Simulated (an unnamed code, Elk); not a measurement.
# unnamed-code LAPW against Elk on SnO

```
Sn O
1.0
     3.80200    0.00000    0.00000
     0.00000    3.80200    0.00000
     0.00000    0.00000    4.83600
Sn O
2 2
Direct
  0.00000 0.50000 0.23850
  0.50000 0.00000 0.76150
  0.00000 0.00000 0.00000
  0.50000 0.50000 0.00000
```

Atoms are numbered in the order listed.

The cell is COD entry 9008956, as deposited and not checked against the literature; nothing was relaxed.

Spin–orbit coupling is left out, though it moves levels of the heavy atoms by tenths of an eV or more.

All numbers are computed: DFT, PBE, all-electron LAPW, scalar-relativistic (unnamed code); DFT, PBE, all-electron APW+lo, Dirac cores, scalar-relativistic bands (Elk 11.2.3 with local patches).

For LAPW: a Γ-centred 8×8×6 k mesh, Fermi–Dirac smearing of 0.01 eV, basis error target 1 meV/atom, no spin polarisation. Elk uses a Γ-centred 6×6×5 k mesh, Fermi–Dirac smearing of 0.0272 eV, R·Kmax = 8 on the mean sphere radius, lmax = 10.

Levels are in eV from the Fermi level of each run, named by the unnamed code's filling and matched by band index.

```csv
quantity,unnamed code,Elk,difference
"third level below zero at Γ (0.000, 0.000, 0.000)",-3.215,-3.248,-0.033
"highest filled level at Γ (0.000, 0.000, 0.000)",-0.006,-0.007,-0.001
"lowest empty level at Γ (0.000, 0.000, 0.000)",2.123,2.081,-0.042
"third empty level at Γ (0.000, 0.000, 0.000)",4.623,4.642,+0.019
"third level below zero at M (0.500, 0.500, 0.000)",-2.555,-2.581,-0.026
"highest filled level at M (0.500, 0.500, 0.000)",-1.958,-1.926,+0.032
"lowest empty level at M (0.500, 0.500, 0.000)",0.011,0.027,+0.016
"third empty level at M (0.500, 0.500, 0.000)",4.436,4.437,+0.001
"third level below zero at A (0.500, 0.500, 0.500)",-2.754,-2.721,+0.033
"highest filled level at A (0.500, 0.500, 0.500)",-2.556,-2.588,-0.032
"lowest empty level at A (0.500, 0.500, 0.500)",2.275,2.290,+0.015
"third empty level at A (0.500, 0.500, 0.500)",4.027,4.027,0.000
```

Q: How closely do the listed levels (all under 8 eV) agree, and where least?

A: On average within 21 meV; the largest difference is 42 meV, for the lowest empty level at Γ (0.000, 0.000, 0.000). Mesh, smearing or basis can differ between the runs, so the differences give a measure of numerical error and don't rank the programs.

Wall time with 4 atoms in the input: unnamed code, 61 s on one thread (processor not recorded). Time covers all that its run computed. Some hosts were shared, and the unnamed code was a development build.
